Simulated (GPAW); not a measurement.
Write an ASE script for GPAW 26.7.0 that does the following.

```yaml
Task: relaxation of cell and atoms
Functional: PBEsol
Potentials_or_basis: PAW data sets generated in the run's folder for this functional
Cutoff: 800 eV
Basis: pw
k_mesh: 7 × 7 × 4
Occupations: fermi-dirac, width 0.05 eV
Spin: no spin polarisation
Target_pressure: 30 GPa
Maxiter: 150
Optimizer: BFGS
Fmax: 0.02 eV/Å
Max_steps: 60
Target_pressure: 30 GPa
Convergence: density=1e-05 forces=0.0001
```

Crystal: Mo2C.

```
Mo C
1.0
     3.05605    0.00000    0.00000
    -1.52802    2.64662    0.00000
     0.00000    0.00000    4.63896
Mo C
2 1
Direct
  0.66667 0.33333 0.75023
  0.33333 0.66667 0.24977
  0.00000 0.00000 0.50000
```

The cell comes from a database or a generator and needn't be the stable form of this composition.

One way to write it, as run:

run.py

```python
from ase import Atoms
from ase.filters import FrechetCellFilter
from ase.io import write
from ase.optimize import BFGS
from ase.units import GPa
from gpaw import GPAW, PW, setup_paths

setup_paths.insert(0, '.')

atoms = Atoms(['Mo', 'Mo', 'C'],
              cell=[[3.0560497016, 0.0, 0.0],
                    [-1.5280248508, 2.6466166768, 0.0],
                    [0.0, 0.0, 4.63895685]],
              scaled_positions=[[0.6666666667, 0.3333333333, 0.75023157],
                                [0.3333333333, 0.6666666667, 0.24976843],
                                [0.0, 0.0, 0.5]],
              pbc=True)

calc = GPAW(mode=PW(800),
            xc='PBEsol',
            kpts={'size': (7, 7, 4), 'gamma': True},
            occupations={'name': 'fermi-dirac', 'width': 0.05},
            nbands=30,
            convergence={'density': 1e-05, 'forces': 0.0001},
            maxiter=150,
            txt='gpaw.txt')
atoms.calc = calc
opt = BFGS(FrechetCellFilter(atoms, scalar_pressure=30 * GPa), trajectory='relax.traj', logfile='-')
done = opt.run(fmax=0.02, steps=60)
calc.write('gs.gpw')
write('result.traj', atoms)
print('Converged:', done)
print('Cell:', atoms.cell.cellpar().round(4))
print('Volume:', round(atoms.get_volume(), 4))
print(atoms.get_scaled_positions().round(5))
```

Potentials or basis: PAW data sets generated in the run's folder for this functional, pw.

Launch:

```bash
$ gpaw-setup -f PBEsol C Mo
$ OMP_NUM_THREADS=1 python run.py
```

Results of the run:

```json
{
  "Relaxed volume": "11.21 Å³/atom",
  "Relaxed cell": "a = 2.933 Å, b = 2.933 Å, c = 4.515 Å, α = 90.00°, β = 90.00°, γ = 120.00°",
  "Space group after relaxing (to 0.05 Å)": "P-3m1 (No. 164)",
  "Energy change on relaxing (the enthalpy is what falls)": "+83.4 meV/atom",
  "Ionic steps": "8",
  "Pressure after relaxing": "30.0 GPa",
  "Band gap on the k mesh": "none (metal or under the smearing width)"
}
```

Caveat: the real-space grid changes only in steps as the cell moves.

Run time: 5.3 min on 1 thread of Intel(R) Xeon(R) Processor @ 2.50GHz (Skylake/Cascade Lake) (shared host), peak memory 0.28 GiB.
